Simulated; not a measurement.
## One relaxed cell of NaSr4B3N6 at several levels

A database entry relaxed whole under r2SCAN at zero pressure (Im-3m, No. 229):

```
CELL_PARAMETERS angstrom
-3.76800 3.76800 3.76800
3.76800 -3.76800 3.76800
3.76800 3.76800 -3.76800
ATOMIC_POSITIONS crystal
Na 0.00000 0.00000 0.00000
Sr 0.50000 0.50000 0.50000
Sr 0.50000 0.00000 0.00000
Sr 0.00000 0.00000 0.50000
Sr 0.00000 0.50000 0.00000
B 0.00000 0.50000 0.50000
B 0.50000 0.00000 0.50000
B 0.50000 0.50000 0.00000
N 0.00000 0.32224 0.32224
N 0.32224 0.00000 0.32224
N 0.00000 0.67776 0.67776
N 0.67776 0.00000 0.67776
N 0.32224 0.32224 0.00000
N 0.67776 0.67776 0.00000
```

Its volume is 15.28 Å³ an atom, -1.3 % against the entry's 15.48, a cell as deposited in COD (2000).

Single points on this cell with plane-wave PAW DFT (r2SCAN 500 eV, hybrids 420 eV; fermi-dirac occupations of width 0.020 eV; no moments): r2SCAN on a 6×6×6 Γ-centred mesh; HSE06 on a 4×4×4 Γ-centred mesh; PBE0 on a 4×4×4 Γ-centred mesh.

Q: What does each level give for gap and charges?

A: The runs give:

```csv
level,"gap (eV), or kind",pressure (GPa),Bader charge of Na (e),Bader charge of Sr (e),Bader charge of B (e),Bader charge of N (e)
r2SCAN,2.48,0.0,+0.85,+1.55,+2.08,-2.22
HSE06,3.11,-0.3,+0.85,+1.55,+2.09,-2.22
PBE0,3.80,-0.3,+0.85,+1.55,+2.09,-2.22
```

Under r2SCAN the gap is 2.48 eV, over mesh and band path. HSE06 moves it by +0.62 eV and PBE0 by +1.32 eV; PBE0 keeps its exact exchange at long range, which widens the gap over HSE06's by 0.70 eV on their common mesh.

Caveats: the relaxation kept the start's symmetry; HSE06 is read on its mesh and at the zone's corners, PBE0 on its mesh alone; hybrid pressures are good to a few tenths of a GPa; pressure is positive in compression.

Time and hardware: 4 timed runs behind this (inputs of 14 atoms) took 49 s to 4.7 min of wall time each, on 4 threads of Intel Xeon Platinum 8488C (Sapphire Rapids). Launch command: `dft run input.yaml --threads 4 --pin off --max-ram 10240MiB --backend cpu --events-out ev --progress --plain --runs-dir out`. The hosts were shared, so the times are rough. The program was a development build.
